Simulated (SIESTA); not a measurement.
Input of a SIESTA 5.4.2 run:

The input VO2.fdf:

```
SystemName                      VO2
SystemLabel                     VO2
NumberOfSpecies                 2
NumberOfAtoms                   3
%block ChemicalSpeciesLabel
  1  23 V
  2   8 O
%endblock ChemicalSpeciesLabel

LatticeConstant                 1.0 Ang
%block LatticeVectors
     2.5120750000    -1.5335970000     0.0000000000
     2.5120750000     1.5335970000     0.0000000000
    -1.5529080000     0.0000000000     4.8032290000
%endblock LatticeVectors
AtomicCoordinatesFormat         Fractional
%block AtomicCoordinatesAndAtomicSpecies
     0.0000000000     0.0000000000     0.0000000000  1  V
     0.2616710000     0.2616710000     0.7989200000  2  O
     0.7383290000     0.7383290000     0.2010800000  2  O
%endblock AtomicCoordinatesAndAtomicSpecies

%block kgrid.MonkhorstPack
   10   0   0  0.0
    0  10   0  0.0
    0   0   6  0.0
%endblock kgrid.MonkhorstPack
XC.Functional                   GGA
XC.Authors                      AM05
PAO.BasisSize                   DZP
PAO.EnergyShift                 0.003 Ry
Mesh.Cutoff                     800 Ry
Spin                            polarized
%block DM.InitSpin
    1   2.000
    2   0.000
    3   0.000
%endblock DM.InitSpin
OccupationFunction              FD
ElectronicTemperature           0.05 eV
MaxSCFIterations                200
SCF.MustConverge                false
SCF.Mixer.Method                Pulay
SCF.Mixer.Weight                0.1
SCF.Mixer.History               10
SCF.DM.Tolerance                5.0e-05
SCF.H.Tolerance                 1.0e-03 eV
WriteForces                     true
Charge.Mulliken                 end
BandLinesScale                  ReciprocalLatticeVectors
%block BandLines
    1    0.000000   0.000000   0.000000  \Gamma
   11   -0.500000  -0.500000   0.000000  Y
    2   -0.532281  -0.532281   0.210867  F
    3   -0.500000  -0.500000   0.500000  L
    6   -0.678596  -0.321404   0.500000  I
    1   -0.321404   0.321404   0.500000  I1
   11    0.000000   0.000000   0.500000  Z
   10   -0.467719  -0.467719   0.789133  F1
    1   -0.500000  -0.500000   0.000000  Y
    5   -0.647086  -0.352914   0.000000  X1
    1   -0.352914   0.352914   0.000000  X
   12    0.000000   0.000000   0.000000  \Gamma
   10   -0.500000   0.000000   0.000000  N
    1   -0.500000   0.000000   0.500000  M
   11    0.000000   0.000000   0.000000  \Gamma
%endblock BandLines
%block PAO.Basis
  V 5
  n=3 0 2
    2.997 0.000
  n=4 0 2
    8.429 0.000
  n=3 1 2
    3.380 0.000
  n=4 1 1
    8.429
  n=3 2 2
    5.772 0.000
%endblock PAO.Basis
```

Potentials or basis: PseudoDojo 0.4 standard (PBEsol files), DZP (energy shift 0.003 Ry; two zetas on semicore shells).

Run with:

```sh
$ siesta VO2.fdf > VO2.out 2>&1
```

(1) Estimate the pressure.

(2) Predict the site moments.

(3) Estimate the largest force.

(4) Predict the band gap on the k mesh.

Results:

(1) -9.5 GPa.

(2) V +1.13; O -0.07 μB.

(3) 0.575 eV/Å.

(4) none (metal or under the smearing width).

Caveat: the potentials were made for another functional, which shifts forces and pressure; the basis of atomic orbitals isn't converged, which shifts pressures, moduli and gaps; semilocal functionals often make such compounds metallic where correlation or magnetic order opens a gap, which also shifts bond lengths.

Timing: the AM05 band structure behind this (3 atoms in its input) took 3.6 min on one thread of AMD EPYC 7R43 (Zen 3). The host was shared with other jobs, which can slow a run.
